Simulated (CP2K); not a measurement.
# GaAs (F-43m) in CP2K: single point with PBE

Aim: the single point of GaAs with PBE.

All numbers are computed with CP2K 2026.2; they aren't measurements. Logs are shortened: lines on timing, memory, paths and dates and some standing lists are left out, and cuts for length are marked.

**Measured values to compare with.**

From “Evidence of valence band perturbations in GaAsN/GaAs(001): A combined variable-angle spectroscopic ellipsometry and modulated photoreflectance investigation”, 2008, arxiv:0805.2212, for a bulk crystal of GaAs at 300 K: band gap 1.418 ± 0.005 eV (direct).

How close the calculation comes is told below.

**1. The crystal as given**

The structure is cubic, space group F-43m (No. 216). The conventional cell has a = 5.654 Å, b = 5.654 Å, c = 5.654 Å, α = 90.00°, β = 90.00°, γ = 90.00°. As (site symmetry -43m) has 4 Ga at 2.45 Å as nearest neighbours. Ga (site symmetry -43m) has 4 As at 2.45 Å as nearest neighbours.

**2. Single point, PBE**

The input, gaas_scf.inp:

```
&GLOBAL
  PROJECT gaas_scf
  RUN_TYPE ENERGY_FORCE
  PRINT_LEVEL LOW
&END GLOBAL
&FORCE_EVAL
  METHOD QS
  STRESS_TENSOR ANALYTICAL
  &DFT
    BASIS_SET_FILE_NAME BASIS_MOLOPT_UZH
    POTENTIAL_FILE_NAME POTENTIAL_UZH
    &MGRID
      CUTOFF 450
      REL_CUTOFF 60
      NGRIDS 4
    &END MGRID
    &QS
      METHOD GPW
      EPS_DEFAULT 1.0E-10
    &END QS
    &KPOINTS
      SCHEME MONKHORST-PACK 8 8 8
      GAMMA_CENTERED T
      SYMMETRY T
      SYMMETRY_BACKEND SPGLIB
    &END KPOINTS
    &SCF
      SCF_GUESS ATOMIC
      EPS_SCF 1.0E-6
      MAX_SCF 100
      ADDED_MOS 10
      CHOLESKY OFF
      EPS_EIGVAL 1.0E-7
      &DIAGONALIZATION ON
        ALGORITHM STANDARD
      &END DIAGONALIZATION
      &MIXING ON
        METHOD BROYDEN_MIXING
        ALPHA 0.4
        BETA 1.5
        NBUFFER 8
      &END MIXING
      &SMEAR ON
        METHOD GAUSSIAN
        SIGMA [eV] 0.011
      &END SMEAR
    &END SCF
    &XC
      &XC_FUNCTIONAL
        &GGA_X_PBE
        &END GGA_X_PBE
        &GGA_C_PBE
        &END GGA_C_PBE
      &END XC_FUNCTIONAL
    &END XC
    &PRINT
      &KPOINTS ON
      &END KPOINTS
      &MULLIKEN ON
      &END MULLIKEN
      &MO ON
        ENERGIES T
        OCCUPATION_NUMBERS T
        &EACH
          QS_SCF 0
        &END EACH
        ADD_LAST NUMERIC
      &END MO
      &E_DENSITY_CUBE ON
        STRIDE 1
      &END E_DENSITY_CUBE
      &V_HARTREE_CUBE ON
        STRIDE 1
      &END V_HARTREE_CUBE
      &ELF_CUBE ON
        STRIDE 1
      &END ELF_CUBE
    &END PRINT
  &END DFT
  &SUBSYS
    &CELL
      ABC 3.9977696088 3.9977696088 3.9977696088
      ALPHA_BETA_GAMMA 59.9999999998 59.9999999999 60.0000000000
      PERIODIC XYZ
    &END CELL
    &COORD
      SCALED
      As  0.7500000000 0.7500000000 0.7500000000
      Ga  0.0000000000 0.0000000000 0.0000000000
    &END COORD
    &KIND As
      BASIS_SET TZVP-MOLOPT-PBE-GTH-q5
      POTENTIAL GTH-PBE-q5
    &END KIND
    &KIND Ga
      BASIS_SET TZVP-MOLOPT-PBE-GTH-q13
      POTENTIAL GTH-PBE-q13
    &END KIND
    &PRINT
      &ATOMIC_COORDINATES ON
      &END ATOMIC_COORDINATES
      &CELL ON
      &END CELL
    &END PRINT
  &END SUBSYS
  &PRINT
    &FORCES ON
    &END FORCES
    &STRESS_TENSOR ON
    &END STRESS_TENSOR
  &END PRINT
&END FORCE_EVAL
```

Potentials or basis: POTENTIAL_UZH As GTH-PBE-q5, Ga GTH-PBE-q13; TZVP-MOLOPT-PBE-GTH basis.

Launch:

```
$ OMP_NUM_THREADS=1 cp2k.psmp -i gaas_scf.inp -o gaas_scf.out
```

gaas_scf.out:

```text

 CP2K| version string:                                       CP2K version 2026.2
 CP2K| Input file name                                              gaas_scf.inp

 GLOBAL| Force Environment number                                              1
 GLOBAL| Basis set file name                                    BASIS_MOLOPT_UZH
 GLOBAL| Potential file name                                       POTENTIAL_UZH
 GLOBAL| MM Potential file name                                     MM_POTENTIAL
 GLOBAL| Coordinate file name                                      __STD_INPUT__
 GLOBAL| Method name                                                        CP2K
 GLOBAL| Project name                                                   gaas_scf
 GLOBAL| Run type                                                   ENERGY_FORCE
 GLOBAL| FFT library                                                       FFTW3
[... 6 lines left out ...]
 GLOBAL| Total number of message passing processes                             1
 GLOBAL| Number of threads for this process                                    1
 GLOBAL| CPU model name                                                  UNKNOWN

 CELL| Volume [angstrom^3]:                                            45.179174
 CELL| Vector a [angstrom]:       3.998     0.000     0.000   |a| =     3.997770
 CELL| Vector b [angstrom]:       1.999     3.462     0.000   |b| =     3.997770
 CELL| Vector c [angstrom]:       1.999     1.154     3.264   |c| =     3.997770
 CELL| Angle (b,c), alpha [degree]:                                    60.000000
 CELL| Angle (a,c), beta  [degree]:                                    60.000000
 CELL| Angle (a,b), gamma [degree]:                                    60.000000
 CELL| Numerically orthorhombic:                                              NO
 CELL| Periodicity                                                           XYZ

 CELL_REF| Volume [angstrom^3]:                                        45.179174
 CELL_REF| Vector a [angstrom     3.998     0.000     0.000   |a| =     3.997770
 CELL_REF| Vector b [angstrom     1.999     3.462     0.000   |b| =     3.997770
 CELL_REF| Vector c [angstrom     1.999     1.154     3.264   |c| =     3.997770
 CELL_REF| Angle (b,c), alpha [degree]:                                60.000000
 CELL_REF| Angle (a,c), beta  [degree]:                                60.000000
 CELL_REF| Angle (a,b), gamma [degree]:                                60.000000
 CELL_REF| Numerically orthorhombic:                                          NO
 CELL_REF| Periodicity                                                       XYZ
[... 12 lines left out ...]
                             - Atoms:                                          2
                             - Shell sets:                                     2
                             - Shells:                                        17
                             - Primitive Cartesian functions:                 10
                             - Cartesian basis functions:                     58
                             - Spherical basis functions:                     51

  Maximum angular momentum of the orbital basis functions:                     3

 MODULE QUICKSTEP: ATOMIC COORDINATES IN ANGSTROM

   Atom Kind Element         X             Y             Z       Z(eff)     Mass
      1    1 As   33      5.996654      3.462170      2.448124   5.0000  74.9216
      2    2 Ga   31      0.000000      0.000000      0.000000  13.0000  69.7230
[... 89 lines left out ...]
     9 Broy./Diag. 0.40E+00    2.6     0.00013361       -80.9319664488 -9.01E-04
    10 Broy./Diag. 0.40E+00    2.6     0.00000850       -80.9319717656 -5.32E-06
    11 Broy./Diag. 0.40E+00    2.6     0.00008719       -80.9319432913  2.85E-05
    12 Broy./Diag. 0.40E+00    2.6     0.00000631       -80.9319280934  1.52E-05
    13 Broy./Diag. 0.40E+00    2.6     0.00000370       -80.9319163443  1.17E-05
    14 Broy./Diag. 0.40E+00    2.6     0.00000086       -80.9319153006  1.04E-06

  *** SCF run converged in    14 steps ***

  Electronic density on regular grids:        -17.9999999662        0.0000000338
  Core density on regular grids:               17.9999999977       -0.0000000023
  Total charge density on r-space grids:        0.0000000315
  Total charge density g-space grids:           0.0000000315

  Overlap energy of the core charge distribution:               0.00000000546787
  Self energy of the core charge distribution:               -110.84104255844619
  Core Hamiltonian energy:                                     32.33842635187746
  Hartree energy:                                               9.38257869182832
  Exchange-correlation energy:                                -11.81187779135852
  Smearing free energy correction:                             -0.00000000000000
  Fermi energy:                                                 0.16067336383767

  Total energy:                                               -80.93191530063108
  Total energy (extrapolated to sigma->0):                    -80.93191530063108

 MO| EIGENVALUES AND OCCUPATION NUMBERS FOR K POINT 1
 MO|
 MO|  Index      Eigenvalue [a.u.]        Eigenvalue [eV]             Occupation
 MO|      1              -0.391032             -10.640521               2.000000
 MO|      2              -0.387954             -10.556763               2.000000
 MO|      3              -0.387954             -10.556763               2.000000
 MO|      4              -0.385584             -10.492288               2.000000
 MO|      5              -0.385584             -10.492287               2.000000
 MO|      6              -0.260265              -7.082177               2.000000
[... 349 lines left out ...]
 MO|     18               0.756405              20.582826               0.000000
 MO|     19               0.796818              21.682529               0.000000
 MO| Sum:                                                              18.000000
 MO| E(Fermi):            0.160673 a.u.          4.372145 eV
 MO| Band gap:            0.177509 a.u.          4.830279 eV

 [... the levels of further k-points ...]

 The electron density is written in Cube    file format to the file:

 gaas_scf-ELECTRON_DENSITY-1_0.cube

 !-----------------------------------------------------------------------------!
                     Mulliken Population Analysis

 #  Atom  Element  Kind  Atomic population                           Net charge
       1     As       1          4.658685                              0.341315
       2     Ga       2         13.341315                             -0.341315
 # Total charge                             18.000000                  0.000000

 !-----------------------------------------------------------------------------!

               ----- ELF is computed on the real space grid -----

 ELF is written in Cube    file format to the file:

 gaas_scf-ELF_S1-1_0.cube

 ENERGY| Total FORCE_EVAL ( QS ) energy [hartree]            -80.931914605311562

 FORCES| Atomic forces [hartree/bohr]
 FORCES|   Atom     x               y               z               |f|
 FORCES|      1 -5.30862761E-05 -3.06520758E-05 -2.16840308E-05   6.50223012E-05
 FORCES|      2 -4.52382762E-05 -2.61156287E-05 -1.84564604E-05   5.54000779E-05
 FORCES| Sum    -9.83245523E-05 -5.67677046E-05 -4.01404912E-05
 FORCES| Total atomic force                                       1.20422377E-04

 STRESS| Analytical stress tensor [bar]
 STRESS|                        x                   y                   z
 STRESS|      x        4.00222754949E+04   5.81029579750E+02   4.10480577536E+02
 STRESS|      y        5.81029579750E+02   3.93515731966E+04   2.37428873534E+02
 STRESS|      z        4.10480577536E+02   2.37428873534E+02   3.91842625556E+04
 STRESS| 1/3 Trace                                             3.95193704157E+04
 STRESS| Determinant                                           6.16908411775E+13

 STRESS| Eigenvectors and eigenvalues of the analytical stress tensor [bar]
 STRESS|                        1                   2                   3
 STRESS| Eigenvalues   3.90159080869E+04   3.90167543382E+04   4.05254488220E+04
 STRESS|      x          -0.328974598285     -0.474584796386      0.816422062859
 STRESS|      y           0.854220173113      0.219025987803      0.471524667980
 STRESS|      z          -0.402596087326      0.852523834099      0.333345920574
```

Run time: 49 s. Hardware: 1 thread of Arm Neoverse V1, shared host; peak memory 0.3 GiB.

Results:

```yaml
Free_energy: -2202.2694 eV
Pressure: 4.0 GPa
Band_gap_on_the_k_mesh: 0.48 eV, direct
Mulliken_charges: As +0.34; Ga -0.34 e
```

Caveat: Mulliken charges move with the basis; the basis of atomic orbitals isn't converged, which shifts pressures, moduli and gaps; the run breaks the cell's symmetry a little.

**3. Comparison with measurements**

Step 2. Measured gap of GaAs: 1.418 eV (direct; 300 K; “Evidence of valence band perturbations in GaAsN/GaAs(001): A combined variable-angle spectroscopic ellipsometry and modulated photoreflectance investigation”, 2008, arxiv:0805.2212). This calculation gives 0.48 eV (-0.94 eV). 3 values of this kind are on record (1.412 to 1.51 eV); this one was drawn at random among those near their median, those with a stated uncertainty first. Spin-orbit coupling on As, Ga is left out. The value is that of PBE in an atomic basis (POTENTIAL_UZH As GTH-PBE-q5, Ga GTH-PBE-q13; TZVP-MOLOPT-PBE-GTH basis), whose error adds to the functional's, on a finite k mesh, which can miss the band edges, without temperature or zero-point motion. Semilocal functionals fall short of measured gaps as a rule.
